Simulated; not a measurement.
## A series in volume per atom on Nb

Results calculated with an electronic-structure code, not measured. Periodic Kohn-Sham DFT of a crystal at fixed atoms; pressure and stress are positive in compression; the energy is the free energy less that of spherical unpolarised free atoms; site moments are those in the method's own spheres, positive along +z.

Cell of the first row (space group Fm-3m, No. 225):
```
cell vectors (Å)
   0.0000     2.0718     2.0718
   2.0718     0.0000     2.0718
   2.0718     2.0718     0.0000
atoms (fractions of the cell vectors)
Nb  0.00000  0.00000  0.00000
```

Settings of every row: method frozen-core PAW; functional PBE; relativity scalar; k mesh 13x13x13; filling fermi-dirac; smearing width 0.08 eV; wave cutoff 420 eV; paw set soft_2.

Atom start moment: 0 on all atoms.

```csv
row,volume per atom (Å³),pressure (GPa)
1,17.786,10.027
2,18.165,5.97
3,18.543,2.271
4,18.733,?
5,19.111,-2.667
6,19.3,-4.164
7,19.679,-6.952
8,20.057,-9.485
```

Question: what pressure should row 4 give?

Worked fit of pressure. Take u = (V_r/V)^(2/3) − 1 with V_r = 19.111 Å³ an atom, which is twice the finite (Eulerian) strain; such expansions in the strain, on which the Birch-Murnaghan equation of state is built, carry the rest volume and the bulk modulus. The shown rows have u = 0.04907, 0.03442, 0.02032, 0, -0.00654, -0.01934, -0.0317. Least squares give pressure = −2.6671 + 232.183 × u + 540.89 × u² GPa; a straight line predicts inner rows, each left out in turn, worse (root mean square 0.3 against 0.0042 GPa). The rows lie off it by -0.002, 0.005, -0.003, 0.000, -0.002, 0.003, -0.001 (root mean square 0.0027 GPa). The pressure vanishes at u = 0.0112, or V = 18.79 Å³ an atom, and there the bulk modulus at fixed shape and fractions is B = −V dP/dV = (2/3)(1 + u) dP/du = 165 GPa. The withheld row has u = 0.01341, so the fit gives −2.6671 + 232.183 × (0.01341) + 540.89 × (0.01341)² = 0.544 GPa.

The calculation gave 0.547 GPa. The fit lies 0.003 GPa (0.015 % of the column's range) below it; its largest miss of a shown row is 0.005 GPa.

Cost: 8 timed runs behind this took 1.1 to 1.4 s of wall time each (median 1.2 s), on one thread of Intel Xeon 6975P-C (Granite Rapids). Launch command: `dft run input.yaml --threads 1 --pin off --max-ram 3072MiB --backend cpu --events-out ev --progress --plain --runs-dir out`. The hosts were shared, so the times are rough. The program was a development build.
